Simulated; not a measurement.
Input and command of a calculation (plane waves; scalar-relativistic PAW potentials unless the input names others):

```yaml
crystal:
  lattice:
    - [2.8105621013, 0.0, 0.0]
    - [0.0, 4.0650007527, 0.0]
    - [0.0, 0.0, 2.8105621013]
  atoms:
    - { symbol: Ti, position: [0.0, 0.0, 0.0] }
    - { symbol: Al, position: [0.5, 0.5, 0.5] }
basis:
  ecutwfc: 500
  ecutrho_ratio: 0
kpoints:
  mp_grid: { grid: [12, 9, 12] }
hamiltonian:
  xc: r2scan
scf:
  occupations: { method: gaussian, width: 0.1 }
  max_iter: 100
output:
  forces: true
  eigenvalues: true
  stress: true
```

```bash
dft run input.yaml --threads 1 --pin off --max-ram 2560MiB --backend cpu --events-out ev --progress --plain --runs-dir out
```

What will the program do with this input?

The program refuses it, because of a density cutoff too low for products of the waves, which reach up to 4 times the waves' cutoff (basis.ecutrho_ratio: not typed → 0). Without that key it is accepted.

Abridged log:
```
Error: invalid value for `basis.ecutrho_ratio`: must be in [1, 1024]; got 0
```